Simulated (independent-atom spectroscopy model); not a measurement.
## Photoelectron survey of RbFe₂S₃

Material: RbFe₂S₃, density 3.453 g/cm³ (from a cell in the Crystallography Open Database). Peak areas are calculated for a homogeneous solid (computed cross sections, dipole angular factors, TPP-2M paths, tabulated binding energies of the elements, no chemical shifts). The TPP-2M gap parameter is set to 0, which shortens the paths if the solid is an insulator. Listed are full shells bound by more than 14 eV, with kinetic energy above 150 eV and area above 1 % of the strongest (a doublet is listed only if both partners pass the cuts on binding and kinetic energy, and then whole if its stronger partner passes 1 %); Auger lines and the 2s levels of N, O and F are left out, and shallow levels are bands in real solids.

Conditions: photon energy 1486.7 eV, 54.7° between source and analyser.

| binding energy (eV) | assignment | relative intensity |
| --- | --- | --- |
| 15.3 | Rb 4p3/2 | 3.2 |
| 16.3 | Rb 4p1/2 | 1.7 |
| 30.5 | Rb 4s | 1.9 |
| 52.7 | Fe 3p | 25.2 |
| 91.3 | Fe 3s | 11.1 |
| 112.0 | Rb 3d5/2 | 18.3 |
| 113.0 | Rb 3d3/2 | 12.6 |
| 162.5 | S 2p3/2 | 23.6 |
| 163.6 | S 2p1/2 | 12.1 |
| 230.9 | S 2s | 29.8 |
| 239.1 | Rb 3p3/2 | 27.5 |
| 248.7 | Rb 3p1/2 | 14.1 |
| 326.7 | Rb 3s | 11.6 |
| 706.8 | Fe 2p3/2 | 100.0 |
| 719.9 | Fe 2p1/2 | 51.1 |
| 844.6 | Fe 2s | 37.9 |
